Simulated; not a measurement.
# AlCu: the effect of functional

The system is AlCu.

```
Cu Al
1.0
     3.03695    0.00000    0.00000
     0.00000    3.03695    0.00000
     0.00000    0.00000    3.03695
Cu Al
1 1
Direct
  0.50000 0.50000 0.50000
  0.00000 0.00000 0.00000
```

The cell comes from a database or a generator and needn't be the stable form of this composition.

The cell isn't the ideal one: volume scaled by 1.04.

Alike in all runs:

```yaml
Program: an electronic-structure code
Task: single point
Potentials_or_basis: all-electron LAPW, scalar-relativistic
Cutoff: 225 eV (chosen from the basis error)
Basis_error_allowed: 0.001 eV/atom
k_mesh: 9 × 9 × 9
Occupations: fermi-dirac, width 0.05 eV
Spin: no spin polarisation
```

```tsv
functional	pressure (GPa)
LDA	?
PBEsol	-8.4
r2SCAN	-8.7
```

**Question.** What does the run with functional LDA give?

**Answer.** Pressure -11.8 GPa.

Timing: 3 timed runs behind this (inputs of 2 atoms) took 7.8 to 13 s of wall time each, on one thread of Intel Xeon at 2.7 GHz. The hosts were shared with other jobs. The program was a development build.
